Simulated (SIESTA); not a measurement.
The system is Fe2B.

```
CELL_PARAMETERS angstrom
-2.54900 2.54900 2.12000
2.54900 -2.54900 2.12000
2.54900 2.54900 -2.12000
ATOMIC_POSITIONS crystal
Fe 0.96670 0.63330 0.00000
Fe 0.03330 0.03330 0.66660
Fe 0.63330 0.96670 0.00000
Fe 0.36670 0.36670 0.33340
B 0.50000 0.50000 0.00000
B 0.00000 0.00000 0.00000
```

Measurements of this composition are mostly on another form, of space group No. 140.

```yaml
Program: SIESTA 5.4.2
Task: single point
Functional: PBEsol
Potentials_or_basis: PseudoDojo 0.4 standard (PBEsol files)
Basis: DZP (energy shift 0.003 Ry; two zetas on semicore shells)
Grid_cutoff: 800 Ry
Energy_shift: 0.003 Ry
k_mesh: 8 × 8 × 8
Occupations: fermi-dirac, width 0.05 eV
Spin: collinear spin, ferromagnetic start
Starting_moments: "[3.0, 3.0, 3.0, 3.0, 0.0, 0.0] μB"
```

On this cell: pressure 108.5 GPa; largest force 16.890 eV/Å; net moment 4.95 μB per cell; site moments Fe +1.33; B -0.18, -0.19 μB; band gap on the k mesh none (metal or under the smearing width).

The same run follows on a disturbed copy (atoms moved at random, drawn with an rms of 0.05 Å):

```xyz
6
Lattice="-2.5490 2.5490 2.1200 2.5490 -2.5490 2.1200 2.5490 2.5490 -2.1200" Properties=species:S:1:pos:R:3 pbc="T T T"
Fe   -0.8712    0.8375    3.4008
Fe    1.7078    1.6980   -1.2844
Fe    0.8401   -0.8629    3.3199
Fe    0.8999    0.8470    0.8269
B     0.0233    0.0169    2.1754
B     0.0093   -0.0035    0.0062
```

**Question.** What does the disturbed cell give?

**Answer.** The energy (extrapolated to zero smearing) moves by -93.2 meV/atom; pressure 105.1 GPa; largest force 17.260 eV/Å; net moment 5.04 μB per cell; site moments Fe +1.37, +1.38, +1.25, +1.41; B -0.18, -0.19 μB; band gap on the k mesh none (metal or under the smearing width).

Forces on the atoms (eV/Å):
```
Fe  -10.742  10.424  -6.913
Fe  -10.637 -10.753   8.315
Fe    9.958 -10.172  -4.134
Fe   10.015   9.572   7.166
B    -0.637   1.093  -3.523
B     2.042  -0.163  -0.914
```

Stress tensor (GPa, compression positive):
```
 86.37  -0.74   0.49
 -0.74  84.45  -5.73
  0.49  -5.73 144.56
```

Caveats: short orbitals over semicore shells can move pressures by several GPa; the basis of atomic orbitals isn't converged, which shifts pressures, moduli and gaps; the pressure on the cell as given is tens of GPa (some runs); forces of over 1 eV/Å show positions far from the minimum, so gaps and moduli don't describe the material at rest (some runs); the cell as given lies far from equilibrium (some runs).

Of two timed runs behind this (PBEsol single point; inputs of 6 atoms), the shorter took 13 min of wall time and the longer 17 min, on one thread of Intel Xeon Platinum 8375C (Ice Lake). Launch command of the longer: `siesta < Fe2B.fdf > Fe2B.out 2>&1`. The hosts were shared with other jobs, which can slow a run.
